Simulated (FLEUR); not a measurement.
# CuCl2 (P4/mmm) in FLEUR: further runs

Runs on CuCl2. Level: LDA. Tasks: band structure, equation of state.

Everything below comes from runs of FLEUR MaX-R8.1 (later development tree). Logs are shortened: lines on timing, memory, paths and dates and some standing lists are left out, and cuts for length are marked.

## Step 1: The crystal as given

The structure is tetragonal, space group P4/mmm (No. 123). Conventional cell: a = 4.521 Å, b = 4.521 Å, c = 4.318 Å, α = 90.00°, β = 90.00°, γ = 90.00°. Around Cu (site symmetry 4/mmm) lie 4 Cl at 2.26 Å. Cl (site symmetry mmm) has 2 Cu at 2.26 Å as nearest neighbours.

Measurements of this composition are mostly on another form, of space group No. 12.

## Step 2: Band structure, LDA

The input, inp.xml:

```xml
<?xml version="1.0" encoding="UTF-8" standalone="no"?>
<fleurInput fleurInputVersion="0.39">
   <comment>
      CuCl2                                                                                               
   </comment>
   <calculationSetup>
      <cutoffs Kmax="5.3" Gmax="16.4" GmaxXC="16.4" numbands="0"/>
      <scfLoop itmax="60" minDistance="0.00001" maxIterBroyd="15" imix="Anderson" alpha="0.05" precondParam="0.0" spinf="2.0" sdNocoIR="T"/>
      <coreElectrons ctail="T" frcor="F" kcrel="0" coretail_lmax="0"/>
      <xcFunctional name="vwn" relativisticCorrections="F"/>
      <magnetism jspins="1"/>
      <soc l_soc="F" theta="0.0" phi="0.0" spav="F"/>
      <expertModes spex="0" secvar="F"/>
      <geometryOptimization l_f="F" forcealpha="1.0" forcemix="BFGS" epsdisp="0.00001" epsforce="0.00001"/>
      <ldaU l_linMix="F" mixParam="0.05" spinf="1.0"/>
   </calculationSetup>
   <cell>
      <bzIntegration valenceElectrons="33.0" mode="hist" fermiSmearingEnergy="0.00183747">
         <kPointListSelection listName="default-1"/>
         <!-- k-points included here -->
         <xi:include xmlns:xi="http://www.w3.org/2001/XInclude" href="kpts.xml"> </xi:include>
      </bzIntegration>
      <!-- symmetry operations included here -->
      <xi:include xmlns:xi="http://www.w3.org/2001/XInclude" href="sym.xml"> </xi:include>
      <bulkLattice scale="1.0">
         <bravaisMatrix>
[... 30 lines left out ...]
         </electronConfig>
         <energyParameters s="3" p="3" d="3" f="4"/>
         <lo type="SCLO" l="0" n="3" eDeriv="2"/>
         <lo type="SCLO" l="1" n="3" eDeriv="2"/>
         <lo type="SCLO" l="2" n="3" eDeriv="2"/>
         <lo type="SCLO" l="3" n="4" eDeriv="2"/>
      </species>
   </atomSpecies>
   <atomGroups>
      <atomGroup species="Copper (Cu)">
         <relPos label="                   1">.0000000000 .0000000000 .0000000000</relPos>
         <force calculate="T" relaxXYZ="TTT"/>
      </atomGroup>
      <atomGroup species="Chlorine (Cl)">
         <relPos label="                   2">.0000000000 1.000/2.000 .0000000000</relPos>
         <relPos label="                   3">1.000/2.000 .0000000000 .0000000000</relPos>
         <force calculate="T" relaxXYZ="TTT"/>
      </atomGroup>
   </atomGroups>
   <output dos="F" band="F" slice="F">
      <checks vchk="F" cdinf="F"/>
      <bandDOS minEnergy="-.5*Htr" maxEnergy="0.5*Htr" sigma="0.015" storeEVData="T"/>
      <vacuumDOS vacdos="F" integ="F" star="F" nstars="0" locx1="0.0" locy1="0.0" locx2="0.0" locy2="0.0" nstm="0" tworkf="0.0"/>
      <unfoldingBand unfoldBand="F" supercellX="1" supercellY="1" supercellZ="1"/>
      <plotting iplot="0" polar="F">
         <plot TwoD="T" vec1="  1.0  0.0  0.0" vec2="  0.0  1.0  0.0" vec3="  0.0  0.0  1.0" zero="  0.0  0.0  0.0" file="plot"/>
      </plotting>
      <chargeDensitySlicing numkpt="0" minEigenval="0.0" maxEigenval="0.0" nnne="0" pallst="F"/>
      <specialOutput eonly="F"/>
      <moessbauerParams electricFieldGradient="T" isomerShift="T" coreHyperfine="T" valenceHyperfine="T"/>
      <magneticCircularDichroism mcd="F" energyLo="-10.0" energyUp="0.0"/>
   </output>
  <!-- We include the file relax.xml here to enable relaxations (see documentation) -->
  <xi:include xmlns:xi="http://www.w3.org/2001/XInclude" href="relax.xml"> <xi:fallback/> </xi:include>
</fleurInput>
```

The input, crystal.txt:

```
CuCl2
&input cartesian=F /
4.5206480000  0.0000000000  0.0000000000
0.0000000000  4.5206480000  0.0000000000
0.0000000000  0.0000000000  4.3177120000
1.8897261246
1.0 1.0 1.0

3
29 0.0000000000  0.0000000000  0.0000000000
17 0.0000000000  0.5000000000  0.0000000000
17 0.5000000000  0.0000000000  0.0000000000

&kpt div1=6 div2=6 div3=6 gamma=T /
```

The input, inp.xml (bands):

```
<?xml version="1.0" encoding="UTF-8" standalone="no"?>
<fleurInput fleurInputVersion="0.39">
   <comment>
      CuCl2                                                                                               
   </comment>
   <calculationSetup>
      <cutoffs Kmax="5.3" Gmax="16.4" GmaxXC="16.4" numbands="0"/>
      <scfLoop itmax="60" minDistance="0.00001" maxIterBroyd="15" imix="Anderson" alpha="0.05" precondParam="0.0" spinf="2.0" sdNocoIR="T"/>
      <coreElectrons ctail="T" frcor="F" kcrel="0" coretail_lmax="0"/>
      <xcFunctional name="vwn" relativisticCorrections="F"/>
      <magnetism jspins="1"/>
      <soc l_soc="F" theta="0.0" phi="0.0" spav="F"/>
      <expertModes spex="0" secvar="F"/>
      <geometryOptimization l_f="F" forcealpha="1.0" forcemix="BFGS" epsdisp="0.00001" epsforce="0.00001"/>
      <ldaU l_linMix="F" mixParam="0.05" spinf="1.0"/>
   </calculationSetup>
   <cell>
      <bzIntegration valenceElectrons="33.0" mode="hist" fermiSmearingEnergy="0.00183747">
         <kPointListSelection listName="path-1"/>
         <!-- k-points included here -->
         <xi:include xmlns:xi="http://www.w3.org/2001/XInclude" href="kpts.xml"> </xi:include>
      </bzIntegration>
      <!-- symmetry operations included here -->
      <xi:include xmlns:xi="http://www.w3.org/2001/XInclude" href="sym.xml"> </xi:include>
      <bulkLattice scale="1.0">
[... 31 lines left out ...]
         </electronConfig>
         <energyParameters s="3" p="3" d="3" f="4"/>
         <lo type="SCLO" l="0" n="3" eDeriv="2"/>
         <lo type="SCLO" l="1" n="3" eDeriv="2"/>
         <lo type="SCLO" l="2" n="3" eDeriv="2"/>
         <lo type="SCLO" l="3" n="4" eDeriv="2"/>
      </species>
   </atomSpecies>
   <atomGroups>
      <atomGroup species="Copper (Cu)">
         <relPos label="                   1">.0000000000 .0000000000 .0000000000</relPos>
         <force calculate="T" relaxXYZ="TTT"/>
      </atomGroup>
      <atomGroup species="Chlorine (Cl)">
         <relPos label="                   2">.0000000000 1.000/2.000 .0000000000</relPos>
         <relPos label="                   3">1.000/2.000 .0000000000 .0000000000</relPos>
         <force calculate="T" relaxXYZ="TTT"/>
      </atomGroup>
   </atomGroups>
   <output dos="F" band="T" slice="F">
      <checks vchk="F" cdinf="F"/>
      <bandDOS minEnergy="-.5*Htr" maxEnergy="0.5*Htr" sigma="0.015" storeEVData="T"/>
      <vacuumDOS vacdos="F" integ="F" star="F" nstars="0" locx1="0.0" locy1="0.0" locx2="0.0" locy2="0.0" nstm="0" tworkf="0.0"/>
      <unfoldingBand unfoldBand="F" supercellX="1" supercellY="1" supercellZ="1"/>
      <plotting iplot="0" polar="F">
         <plot TwoD="T" vec1="  1.0  0.0  0.0" vec2="  0.0  1.0  0.0" vec3="  0.0  0.0  1.0" zero="  0.0  0.0  0.0" file="plot"/>
      </plotting>
      <chargeDensitySlicing numkpt="0" minEigenval="0.0" maxEigenval="0.0" nnne="0" pallst="F"/>
      <specialOutput eonly="F"/>
      <moessbauerParams electricFieldGradient="T" isomerShift="T" coreHyperfine="T" valenceHyperfine="T"/>
      <magneticCircularDichroism mcd="F" energyLo="-10.0" energyUp="0.0"/>
   </output>
  <!-- We include the file relax.xml here to enable relaxations (see documentation) -->
  <xi:include xmlns:xi="http://www.w3.org/2001/XInclude" href="relax.xml"> <xi:fallback/> </xi:include>
</fleurInput>
```

Potentials or basis: all-electron, FLAPW.

Launch:

```bash
inpgen -f crystal.txt -profile fastHighL
# inp.xml edited to the form shown
fleur_MPI
fleur_MPI   # second run, on inp.xml (bands)
```

Output:

```text
Welcome to FLEUR        (www.flapw.de)
      MaX-Release 8.1          (www.max-centre.eu)

 ========== k-point set info ==========
 Selected k-point list: default-1
 k-point list type: mesh
 6 x 6 x 6
 Number of k points: 40

 ------------Calculation Setup---------------------------
 Number of MPI-tasks      :            1
 Number of PE/node        :            1
 Number of OMP-threads    :            1
 Most efficient MPI parallelization for:
           1           2           4           5           8          10          20          40
 Additional eigenvalue parallelization possible
 Number of basis functions:         1621
 Approximate size of matrices (H+S) per k-point:         0.039 GB
 --------------------------------------------------------
 Iteration:     1   Distance:      21.95905664 me/bohr^3
 Iteration:     2   Distance:      16.36686162 me/bohr^3
 Iteration:     3   Distance:       7.42496433 me/bohr^3
 Iteration:     4   Distance:       5.82364605 me/bohr^3
 Iteration:     5   Distance:       3.16457776 me/bohr^3
 Iteration:     6   Distance:       1.80974622 me/bohr^3
 Iteration:     7   Distance:       2.32567656 me/bohr^3
 Iteration:     8   Distance:       0.70802725 me/bohr^3
 Iteration:     9   Distance:       0.37979225 me/bohr^3
 Iteration:    10   Distance:       0.40704689 me/bohr^3
 Iteration:    11   Distance:       0.12117536 me/bohr^3
 Iteration:    12   Distance:       0.04005649 me/bohr^3
 Iteration:    13   Distance:       0.00171250 me/bohr^3
 Iteration:    14   Distance:       0.00881906 me/bohr^3
 Iteration:    15   Distance:       0.00065092 me/bohr^3
 Iteration:    16   Distance:       0.00032316 me/bohr^3
 Iteration:    17   Distance:       0.00012161 me/bohr^3
 Iteration:    18   Distance:       0.00002662 me/bohr^3
 Iteration:    19   Distance:       0.00000830 me/bohr^3

 ********************************************************************
 Run finished successfully
 Stop message:
   all done
 ********************************************************************
```

Wall time 16 min (1 thread of Arm Neoverse V2, shared host); peak memory 0.17 GiB.

Results:

| Item | Value |
| --- | --- |
| Free energy | -70013.0346 eV |
| Band gap along the path | none (metal or under the smearing width) |
| Valence electrons inside the program's atomic spheres | Cu 17.50; Cl 4.49 (radii Cu 2.1, Cl 1.85 bohr) |

Levels at the corners of the path, in eV from the Fermi level:
```tsv
point	band 13	band 14	band 15	band 16	band 17	band 18	band 19	band 20	band 21	band 22
Γ	-1.68	-1.57	-0.80	-0.71	-0.71	2.50	6.01	9.11	10.12	10.25
X	-1.60	-1.43	-0.85	-0.51	-0.30	5.77	7.36	8.15	8.88	9.54
M	-0.95	-0.28	-0.28	0.20	1.80	6.55	7.55	7.66	7.66	9.40
Γ	-1.68	-1.57	-0.80	-0.71	-0.71	2.50	6.01	9.11	10.12	10.25
Z	-1.72	-1.44	-1.14	-0.68	-0.68	3.31	6.59	8.55	9.23	9.23
R	-1.64	-1.52	-0.66	-0.53	-0.48	5.43	7.10	8.28	9.82	10.48
A	-0.91	-0.50	-0.50	0.22	1.82	4.03	7.36	8.55	8.55	9.79
Z	-1.72	-1.44	-1.14	-0.68	-0.68	3.31	6.59	8.55	9.23	9.23
X	-1.60	-1.43	-0.85	-0.51	-0.30	5.77	7.36	8.15	8.88	9.54
R	-1.64	-1.52	-0.66	-0.53	-0.48	5.43	7.10	8.28	9.82	10.48
M	-0.95	-0.28	-0.28	0.20	1.80	6.55	7.55	7.66	7.66	9.40
A	-0.91	-0.50	-0.50	0.22	1.82	4.03	7.36	8.55	8.55	9.79
```

Core levels (eV from the Fermi level):
```
atom                                                    levels
1 Cu  1s1/2 -8828.0, 2s1/2 -1057.0, 2p1/2 -926.8, 2p3/2 -906.3
2 Cl   1s1/2 -2734.0, 2s1/2 -244.1, 2p1/2 -185.1, 2p3/2 -183.4
3 Cl   1s1/2 -2734.0, 2s1/2 -244.1, 2p1/2 -185.1, 2p3/2 -183.4
```

Caveat: an odd number of electrons without spin polarisation forces a metal; a magnetic or distorted state may lie lower; the run has no spin polarisation; semilocal functionals often make such compounds metallic where correlation or magnetic order opens a gap, which also shifts bond lengths.

## Step 3: Equation of state, LDA, 27.65 Å³/atom (volume scaled by 0.94)

Changes to inp.xml since step 2:

```diff
@@ -6,3 +6,3 @@
    <calculationSetup>
-      <cutoffs Kmax="5.3" Gmax="16.4" GmaxXC="16.4" numbands="0"/>
+      <cutoffs Kmax="5.44" Gmax="16.9" GmaxXC="16.9" numbands="0"/>
       <scfLoop itmax="60" minDistance="0.00001" maxIterBroyd="15" imix="Anderson" alpha="0.05" precondParam="0.0" spinf="2.0" sdNocoIR="T"/>
@@ -24,3 +24,3 @@
       <xi:include xmlns:xi="http://www.w3.org/2001/XInclude" href="sym.xml"> </xi:include>
-      <bulkLattice scale="1.0">
+      <bulkLattice scale="0.9795861087">
          <bravaisMatrix>
@@ -34,3 +34,3 @@
       <species name="Copper (Cu)" element="Cu" atomicNumber="29">
-         <mtSphere radius="2.1" gridPoints="695" logIncrement="0.018"/>
+         <mtSphere radius="2.04" gridPoints="695" logIncrement="0.018"/>
          <atomicCutoffs lmax="8" lnonsphr="8"/>
@@ -49,3 +49,3 @@
       <species name="Chlorine (Cl)" element="Cl" atomicNumber="17">
-         <mtSphere radius="1.85" gridPoints="613" logIncrement="0.019"/>
+         <mtSphere radius="1.8" gridPoints="613" logIncrement="0.019"/>
          <atomicCutoffs lmax="8" lnonsphr="8"/>
```

Potentials or basis: all-electron, FLAPW.

Launch:

```bash
inpgen -f crystal.txt -profile fastHighL
# inp.xml edited to the form shown
fleur_MPI
```

Run time: 14 min. Hardware: 1 thread of Arm Neoverse V2, shared host; peak memory 0.17 GiB.

It converged, with:

```yaml
Free_energy: -70013.1122 eV
Band_gap_on_the_k_mesh: none (metal or under the smearing width)
Valence_electrons_inside_the_program's_atomic_spheres: Cu 17.41; Cl 4.31 (radii Cu 2.04, Cl 1.8 bohr)
```

Caveat: an odd number of electrons without spin polarisation forces a metal; a magnetic or distorted state may lie lower; the run has no spin polarisation; semilocal functionals often make such compounds metallic where correlation or magnetic order opens a gap, which also shifts bond lengths.

## Step 4: Equation of state, LDA, 28.24 Å³/atom (volume scaled by 0.96)

Changes to inp.xml since step 3:

```diff
@@ -24,3 +24,3 @@
       <xi:include xmlns:xi="http://www.w3.org/2001/XInclude" href="sym.xml"> </xi:include>
-      <bulkLattice scale="0.9795861087">
+      <bulkLattice scale="0.9864848297">
          <bravaisMatrix>
```

Launch:

```bash
inpgen -f crystal.txt -profile fastHighL
# inp.xml edited to the form shown
fleur_MPI
```

It took 17 min on 1 thread of Arm Neoverse V2, shared host; peak memory 0.17 GiB.

The run converged. Its results:

```yaml
Free_energy: -70013.0942 eV
Band_gap_on_the_k_mesh: none (metal or under the smearing width)
Valence_electrons_inside_the_program's_atomic_spheres: Cu 17.40; Cl 4.31 (radii Cu 2.04, Cl 1.8 bohr)
```

Caveat: an odd number of electrons without spin polarisation forces a metal; a magnetic or distorted state may lie lower; the run has no spin polarisation; semilocal functionals often make such compounds metallic where correlation or magnetic order opens a gap, which also shifts bond lengths.

## Step 5: Equation of state, LDA, 29.41 Å³/atom

Changes to inp.xml since step 4:

```diff
@@ -24,3 +24,3 @@
       <xi:include xmlns:xi="http://www.w3.org/2001/XInclude" href="sym.xml"> </xi:include>
-      <bulkLattice scale="0.9864848297">
+      <bulkLattice scale="1.0000000000">
          <bravaisMatrix>
```

Launch:

```bash
inpgen -f crystal.txt -profile fastHighL
# inp.xml edited to the form shown
fleur_MPI
```

Run time: 19 min. Hardware: 1 thread of Arm Neoverse V2, shared host; peak memory 0.18 GiB.

Results (log left out):

- Free energy: -70013.0345 eV
- Band gap on the k mesh: none (metal or under the smearing width)
- Valence electrons inside the program's atomic spheres: Cu 17.37; Cl 4.30 (radii Cu 2.04, Cl 1.8 bohr)

Caveat: an odd number of electrons without spin polarisation forces a metal; a magnetic or distorted state may lie lower; the run has no spin polarisation; semilocal functionals often make such compounds metallic where correlation or magnetic order opens a gap, which also shifts bond lengths.

## Step 6: Equation of state, LDA, 30.59 Å³/atom (volume scaled by 1.04)

Changes to inp.xml since step 5:

```diff
@@ -24,3 +24,3 @@
       <xi:include xmlns:xi="http://www.w3.org/2001/XInclude" href="sym.xml"> </xi:include>
-      <bulkLattice scale="1.0000000000">
+      <bulkLattice scale="1.0131594038">
          <bravaisMatrix>
```

Potentials or basis: all-electron, FLAPW.

Launch:

```bash
inpgen -f crystal.txt -profile fastHighL
# inp.xml edited to the form shown
fleur_MPI
```

Run time: 22 min. Hardware: 1 thread of Arm Neoverse V2, shared host; peak memory 0.2 GiB.

Results (log left out):

* Free energy: -70012.9494 eV
* Band gap on the k mesh: none (metal or under the smearing width)
* Valence electrons inside the program's atomic spheres: Cu 17.34; Cl 4.29 (radii Cu 2.04, Cl 1.8 bohr)

Caveat: an odd number of electrons without spin polarisation forces a metal; a magnetic or distorted state may lie lower; the run has no spin polarisation; semilocal functionals often make such compounds metallic where correlation or magnetic order opens a gap, which also shifts bond lengths.

## Step 7: Equation of state, LDA, 31.18 Å³/atom (volume scaled by 1.06)

Changes to inp.xml since step 6:

```diff
@@ -24,3 +24,3 @@
       <xi:include xmlns:xi="http://www.w3.org/2001/XInclude" href="sym.xml"> </xi:include>
-      <bulkLattice scale="1.0131594038">
+      <bulkLattice scale="1.0196128224">
          <bravaisMatrix>
```

Launch:

```bash
inpgen -f crystal.txt -profile fastHighL
# inp.xml edited to the form shown
fleur_MPI
```

Run time: 23 min. Hardware: 1 thread of Arm Neoverse V2, shared host; peak memory 0.2 GiB.

The run converged. Its results:

* Free energy: -70012.8992 eV
* Band gap on the k mesh: none (metal or under the smearing width)
* Valence electrons inside the program's atomic spheres: Cu 17.33; Cl 4.29 (radii Cu 2.04, Cl 1.8 bohr)

Caveat: an odd number of electrons without spin polarisation forces a metal; a magnetic or distorted state may lie lower; the run has no spin polarisation; semilocal functionals often make such compounds metallic where correlation or magnetic order opens a gap, which also shifts bond lengths.

## Step 8: Equation of state, LDA

This step only gathers the single runs of the series.

Results:

- Equilibrium volume: 26.87 Å³/atom (rough: see the caveat)
- Bulk modulus at fixed shape and positions: 46 GPa (rough)

Energy against volume, from the lowest point:
```tsv
volume (Å³/atom)	energy (meV/atom)
27.648	0.00
28.236	6.01
29.413	25.91
30.589	54.28
31.177	71.00
```

Caveat: the minimum lies near or beyond the end of the volumes run; the cell was scaled at fixed shape and fractional positions, which overstates the stiffness of a crystal with free parameters, most of all of layers and chains; the run has no spin polarisation.
